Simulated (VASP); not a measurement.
Write the native input for VASP 6.6.1 that does the following.

| Property | Result |
| --- | --- |
| Task | single point |
| Functional | PBEsol |
| Potentials or basis | VASP PAW PBE potentials, release 64 (Si) |
| Cutoff | 350 eV |
| k mesh | 2 × 3 × 3 |
| Occupations | gaussian, width 0.03 eV |
| Spin | collinear spin, ferromagnetic start |
| Starting moments | [0.0, 0.0, 0.0, 0.0, 0.0, 0.0, 0.0, 0.0, 0.0, 0.0, 0.0, 0.5, 0.5, 0.5, 0.0, 0.0, 0.0, 0.0, 0.0, 0.5, 0.0, 0.0, 0.0] μB |
| Dq | 0 |
| Further INCAR settings | LREAL = Auto; ALGO = All; EDIFF = 1e-05; NBANDS = 67; ISYM = 0 |

The structure of Si (a cell with a defect) lies in POSCAR:

```
Si
1.0
    0.0000000000      8.1555000000      8.1555000000
    5.4370000000      0.0000000000      5.4370000000
    5.4370000000      5.4370000000      0.0000000000
Si
23
Direct
    0.0000000000      0.0000000000      0.5000000000
    0.0000000000      0.5000000000      0.0000000000
    0.0000000000      0.5000000000      0.5000000000
    0.3333330000      0.0000000000      0.0000000000
    0.3333330000      0.0000000000      0.5000000000
    0.3333330000      0.5000000000      0.0000000000
    0.3333330000      0.5000000000      0.5000000000
    0.6666670000      0.0000000000      0.0000000000
    0.6666670000      0.0000000000      0.5000000000
    0.6666670000      0.5000000000      0.0000000000
    0.6666670000      0.5000000000      0.5000000000
    0.0833333333      0.1250000000      0.1250000000
    0.0833333333      0.1250000000      0.6250000000
    0.0833333333      0.6250000000      0.1250000000
    0.0833333333      0.6250000000      0.6250000000
    0.4166663333      0.1250000000      0.1250000000
    0.4166663333      0.1250000000      0.6250000000
    0.4166663333      0.6250000000      0.1250000000
    0.4166663333      0.6250000000      0.6250000000
    0.7500003333      0.1250000000      0.1250000000
    0.7500003333      0.1250000000      0.6250000000
    0.7500003333      0.6250000000      0.1250000000
    0.7500003333      0.6250000000      0.6250000000
```

These files were run (other wordings do the same):

INCAR

```
PREC = Accurate ; ENCUT = 350
EDIFF = 1E-5 ; ISMEAR = 0
SIGMA = 0.03 ; LREAL = Auto
LASPH = True ; NELM = 120
ALGO = All ; ISIF = 2
LWAVE = False ; LCHARG = False
ISPIN = 2 ; MAGMOM = 0 0 0 0 0 0 0 0 0 0 0 0.5 0.5 0.5 0 0 0 0 0 0.5 0 0 0
LORBIT = 11 ; GGA = PS
NBANDS = 67 ; ISYM = 0
KPAR = 4
```

KPOINTS

```
Automatic mesh
0
Gamma
  2 3 3
```

Potentials or basis: VASP PAW PBE potentials, release 64 (Si).

Launch:

```bash
$ cat potpaw_PBE.64/Si/POTCAR > POTCAR
$ mpirun -np 4 vasp_std > vasp.out
```

Results of the run:

```
Pressure                                              : -1.1 GPa
Largest force                                         : 0.406 eV/Å
Band gap on the k mesh                                : none (metal or under the smearing width)
Net moment                                            : 0.09 μB per cell
Valence electrons inside the program's atomic spheres : Si 1.68, 1.69, 1.63
```

Caveat: the PAW data sets were made with another functional, which shifts forces and pressure a little; the cell was measured hot, at 618 K.

Run time: 3 min on 4 MPI ranks on Intel(R) Xeon(R) Platinum 8488C (Sapphire Rapids), with other jobs on the host, peak memory 0.91 GiB a rank.
